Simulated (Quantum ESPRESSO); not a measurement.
CaP2Ru2 in Quantum ESPRESSO: convergence with SCF threshold

Input of the first run (SCF threshold 0.001 Ry); the others differ in this setting and in those tied to it:

File pw.in:

```
&CONTROL
  calculation = 'scf'
  prefix = 'pwscf'
  outdir = './tmp'
  pseudo_dir = './pseudo'
  tprnfor = .true.
  tstress = .true.
  disk_io = 'nowf'
/
&SYSTEM
  ibrav = 0
  nat = 5
  ntyp = 3
  ecutwfc = 45
  ecutrho = 360
  nbnd = 36
  occupations = 'smearing'
  smearing = 'gaussian'
  degauss = 0.00999582
/
&ELECTRONS
  conv_thr = 0.001
  electron_maxstep = 120
  mixing_beta = 0.5
/
ATOMIC_SPECIES
Ru   101.0700 ru_lda_v1.2.uspp.F.UPF
Ca    40.0780 ca_lda_v1.uspp.F.UPF
P     30.9738 p_lda_v1.5.uspp.F.UPF
CELL_PARAMETERS angstrom
  -2.0232976856    2.0232976856    4.9636705479
   2.0232976856   -2.0232976856    4.9636705479
   2.0232976856    2.0232976856   -4.9636705479
ATOMIC_POSITIONS crystal
Ru     0.2500000000    0.7500000000    0.5000000000
Ru     0.7500000000    0.2500000000    0.5000000000
Ca     0.0000000000    0.0000000000    0.0000000000
P      0.3642886000    0.3642886000    0.0000000000
P      0.6357114000    0.6357114000    0.0000000000
K_POINTS automatic
6 6 6 0 0 0
```

Potentials or basis: GBRV 1.5 LDA.

The run is started by

```bash
$ OMP_NUM_THREADS=1 pw.x -in pw.in > pw.out
```

The cell is a database's computed one.

Hardware: 1 thread of Arm Neoverse V1 (shared host).

Q: The values tried are 0.001 Ry, 0.0001 Ry, 1e-05 Ry, 1e-06 Ry, 1e-07 Ry, 1e-08 Ry, 1e-10 Ry, 1e-12 Ry, loosest first. From which on does the pressure stay within 0.1 GPa of the tightest run that finished?

A: From 1e-06 Ry on.

```tsv
SCF threshold	energy less the tightest run, at zero smearing (meV/atom)	pressure (GPa)	largest force (eV/Å)	SCF cycles	CPU time (s)	peak memory (GiB)
0.001 Ry	0.34	-3.98	0.065	5	63	0.31
0.0001 Ry	0.03	-5.63	0.063	6	74	0.31
1e-05 Ry	0.00	-6.27	0.065	7	86	0.31
1e-06 Ry	0.00	-6.17	0.065	8	96	0.31
1e-07 Ry	0.00	-6.17	0.065	8	96	0.31
1e-08 Ry	0.00	-6.15	0.065	9	110	0.31
1e-10 Ry	0.00	-6.17	0.065	12	140	0.31
1e-12 Ry	0.00	-6.17	0.065	13	140	0.31
```

Against the tightest run, the energy stays within 1 meV/atom from 0.001 Ry on; the largest force stays within 0.005 eV/Å from 0.001 Ry on. The tightest run that finished is the yardstick and may itself not be fully converged.

Caveat, for the tightest run too: the k mesh is coarse (spacing up to 0.37 Å⁻¹), so the values aren't converged.

Quantum ESPRESSO was version 7.5.
